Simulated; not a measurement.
The system is TlBr.

```
Tl Br
1.0
     3.98000    0.00000    0.00000
     0.00000    3.98000    0.00000
     0.00000    0.00000    3.98000
Tl Br
1 1
Direct
  0.00000 0.00000 0.00000
  0.50000 0.50000 0.50000
```

| Item | Value |
| --- | --- |
| Program | unnamed code |
| Task | relaxation of cell and atoms |
| Functional | PBEsol |
| Dispersion | D3(BJ) |
| Potentials or basis | built-in PAW |
| Cutoff | 420 eV (not typed: the program's choice for these potentials) |
| k mesh | 7 × 7 × 7 |
| Occupations | fermi-dirac, width 0.05 eV |
| Spin | no spin polarisation |

At the start: volume 31.52 Å³/atom.

Problem. Where does the relaxation end?

Solution. It ends after 6 steps and the volume is 28.35 Å³/atom (-10.1 %); space group Pm-3m (No. 221, to 0.05 Å).

The path:
```csv
step,energy change (eV),largest force (eV/Å),volume (Å³)
1,0.0000,0.0000,63.04
2,-0.0462,0.0000,59.30
3,-0.0559,0.0000,55.72
4,-0.0575,0.0000,56.80
5,-0.0575,0.0000,56.71
6,-0.0565,0.0000,56.71
```

Final structure:
```
Tl Br
1.0
     3.84192    0.00000    0.00000
     0.00000    3.84192    0.00000
     0.00000    0.00000    3.84192
Tl Br
1 1
Cartesian
  0.0000 0.0000 0.0000
  1.9210 1.9210 1.9210
```

Caveat: the plane-wave basis is chosen anew once the cell has moved, so the energies of steps on either side of that aren't comparable; the volume moved by -10 % from the deposited cell, more than functionals usually miss; the PAW data sets come from PBE, with cores solved anew for the run's functional, which leaves a small shift of forces and pressure.

Time and hardware: the PBEsol+D3(BJ) cell relaxation behind this (2 atoms in its input) took 7.2 s on 2 threads of Intel Xeon at 2.5 GHz (Skylake/Cascade Lake), with a peak memory of 0.34 GiB. Launch command: `dft run input.yaml --threads 2 --pin off --max-ram 5632MiB --backend cpu --events-out ev --progress --plain --runs-dir out`. The host was shared with other jobs. The program was a development build.
